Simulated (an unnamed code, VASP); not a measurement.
## Ta2H: VASP beside the unnamed code

```
Ta H
1.0
     1.72050   -2.37147    0.00000
     1.72050    2.37147    0.00000
     0.00000    0.00000    4.75857
Ta H
2 1
Direct
  0.50000 0.00000 0.73543
  0.00000 0.50000 0.26457
  0.00000 0.00000 0.00000
```

The cell comes from a database or a generator and needn't be the stable form of this composition.

Alike in both runs: task single point; functional PBE; k mesh 10 × 10 × 6; occupations fermi-dirac, width 0.05 eV; no spin polarisation.

```csv
,VASP,unnamed code
version,VASP 6.6.1,unnamed code
potentials or method,"VASP PAW PBE potentials, release 64 (Ta_pv, H)",unnamed-code PAW
plane-wave cutoff (eV),520,420
valence electrons in the cell,23,27
```

|  | VASP | unnamed code | unnamed code less VASP |
| --- | --- | --- | --- |
| gap on the k mesh at the Fermi level (eV) | none | none | - |
| pressure (GPa) | 2.3 | 2.2 | -0.12 |
| largest component of the traceless stress (GPa) | 1.05 | 1.02 | -0.032 |
| rms of the force components (eV/Å) | 0.000 | 0.008 | +0.0078 |

Atom by atom the forces differ by 0.008 eV/Å (rms over components). A gap of «none» marks a metal or a gap that the smearing closes. With one functional, cell and mesh, what is left measures potentials, basis and numerics. The two sets of potentials don't hold the same shells in valence.

Spin-orbit coupling is left out, which matters for the levels of Ta.

Cost of the runs:

- unnamed code: 3 s of wall time on 2 threads of an Intel Xeon at 2.7 GHz, started by `dft run input.yaml --threads 2 --pin off --max-ram 5120MiB --backend cpu --events-out ev --progress --plain --runs-dir out`.

Each time is that of a single run on a host shared with other jobs, which can slow it. A run may also have computed things that aren't shown. The unnamed code was a development build. These times show the scale of the cost.
